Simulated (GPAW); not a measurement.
The system is Ti.

```
Ti
1.0
    -1.64100    1.64100    1.64100
     1.64100   -1.64100    1.64100
     1.64100    1.64100   -1.64100
Ti
1
Direct
  0.00000 0.00000 0.00000
```

This isn't the form of Ti at room conditions, which is hcp.

- Program: GPAW 26.7.0
- Task: relaxation of cell and atoms
- Functional: PBEsol
- Dispersion: D4
- Potentials or basis: PAW data sets generated in the run's folder for this functional
- Cutoff: 600 eV
- Basis: pw
- k mesh: 11 × 11 × 11
- Occupations: fermi-dirac, width 0.05 eV
- Spin: no spin polarisation

At the start: pressure -8.2 GPa; volume 17.68 Å³/atom.

Problem. How do energy, volume and symmetry change on relaxing?

Solution. Over 4 steps the energy falls by 31.6 meV/atom and the volume is 16.30 Å³/atom (-7.8 %); space group Im-3m (No. 229, to 0.05 Å).

The path:
```csv
step,energy change (eV),largest force (eV/Å),pressure (GPa),volume (Å³)
1,0.0000,0.0000,-8.23,17.68
2,-0.0244,0.0000,-4.58,17.00
3,-0.0314,0.0000,0.33,16.26
4,-0.0316,0.0000,-0.01,16.30
```

Final structure:
```
Ti
1.0
    -1.59736    1.59736    1.59736
     1.59736   -1.59736    1.59736
     1.59736    1.59736   -1.59736
Ti
1
Direct
  0.00000 0.00000 0.00000
```

Caveat: the real-space grid changes only in steps as the cell moves; pairwise dispersion overbinds metals, which lowers pressure and volume.

Cost: the PBEsol+D4 cell relaxation behind this took 29 s of wall time on one thread of Intel Xeon Platinum 8375C (Ice Lake). The host was shared with other jobs, which can slow a run.
